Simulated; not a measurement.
**TiAu (Pmma): equation of state**

An exercise on one series of results from a longer session: the logs are not shown, and one member is left open.

Method: DFT r²SCAN, scalar-relativistic, plane waves, PAW.

2 further runs of the same task are left out: 1 for a known fault of the program, 1 that didn't finish. Runs told in other sessions of the task aren't counted.

## The structure to begin with

It takes space group Pmma (No. 51, orthorhombic). Conventional cell: a = 4.691 Å, b = 2.875 Å, c = 4.935 Å, α = 90.00°, β = 90.00°, γ = 90.00°. Au (site symmetry mm2) has 8 Ti at 2.82 to 2.89 Å and 4 Au at 2.87 to 2.97 Å in its first shell of neighbours. Around Ti (site symmetry mm2) lie 8 Au at 2.82 to 2.89 Å and 4 Ti at 2.87 to 3.02 Å.

As a file:

```cif
data_structure
_symmetry_space_group_name_H-M 'Pmma'
_symmetry_Int_Tables_number 51
_cell_length_a 4.6909
_cell_length_b 2.8745
_cell_length_c 4.9346
_cell_angle_alpha 90.000
_cell_angle_beta 90.000
_cell_angle_gamma 90.000
_cell_volume 66.54
loop_
_atom_site_label
_atom_site_type_symbol
_atom_site_symmetry_multiplicity
_atom_site_Wyckoff_symbol
_atom_site_fract_x
_atom_site_fract_y
_atom_site_fract_z
_atom_site_occupancy
Au1 Au 2 f 0.25000 0.50000 0.31554 1
Ti1 Ti 2 e 0.25000 0.00000 0.80793 1
```

An earlier run at r²SCAN left this cell at 16.635 Å³/atom and -0.06 GPa (8×12×8 mesh).

Volume factors to run: 0.980, 1.020, 0.960, 1.040, 1.070.

The first run:

input.yaml reads:

```yaml
crystal:
  lattice:
    - [4.6594468368, 0.0, 0.0]
    - [0.0, 2.8552478696, 0.0]
    - [0.0, 0.0, 4.9014820447]
  atoms:
    - { symbol: Au, position: [0.25, 0.5, 0.3155384835] }
    - { symbol: Au, position: [0.75, 0.5, 0.6844615165] }
    - { symbol: Ti, position: [0.25, 0.0, 0.807932516] }
    - { symbol: Ti, position: [0.75, 0.0, 0.192067484] }
basis:
  ecutwfc: 500
  ecutrho_ratio: 4
kpoints:
  mp_grid: { grid: [8, 12, 8] }
hamiltonian:
  xc: r2scan
scf:
  occupations: { method: gaussian, width: 0.05 }
output:
  forces: true
  stress: true
  eigenvalues: true
relax:
  f_tol: 0.01
  max_steps: 40
  cell: { stress_tol: 0.1, fix: [volume] }
```

Run with:

```
dft run input.yaml --threads 4 --pin off --max-ram 7168MiB --backend cpu --events-out ev --progress --plain --runs-dir out
```

Among the steps run: Scaling the volume by 0.980; Volume × 1.020; At 0.960 of the relaxed volume; Scaling the volume by 1.040; At 1.070 of the relaxed volume.

One table of the session follows, with a row left open; its other results are not shown here.

It belongs to the step «Energy and pressure against volume». 

| volume (Å³/atom) | energy (meV/atom) | pressure (GPa) |
| --- | --- | --- |
| 15.969 | 13.30 | 6.54 |
| 16.302 | 3.21 | 3.22 |
| 16.635 | 0.00 | -0.06 |
| 16.968 | ? | ? |
| 17.300 | 12.23 | -5.56 |
| 17.799 | 34.99 | -8.95 |

**Question.** Estimate the row for volume (Å³/atom) = 16.968.

Worked estimate for «energy (meV/atom)». A straight line through the neighbours (16.635, 0.00) and (17.300, 12.23) gives 0.00 + (12.23 − 0.00) × (16.968 − 16.635) / (17.300 − 16.635) = 6.12; a parabola fitted to 4 rows on both sides gives 3.39.

The run gave: energy (meV/atom): 3.26; pressure (GPa): -2.98. In «energy (meV/atom)» the line misses by +2.86 and the parabola by +0.13.

Wall times with 4 atoms in the input, where recorded: r2SCAN fixed-volume relaxation (5 runs), 47 s to 1.8 min each; r2SCAN single point, 59 s. They ran on 4 threads of Arm Neoverse V2. Each time covers all that its run computed. The hosts were shared, and the program was a development build.
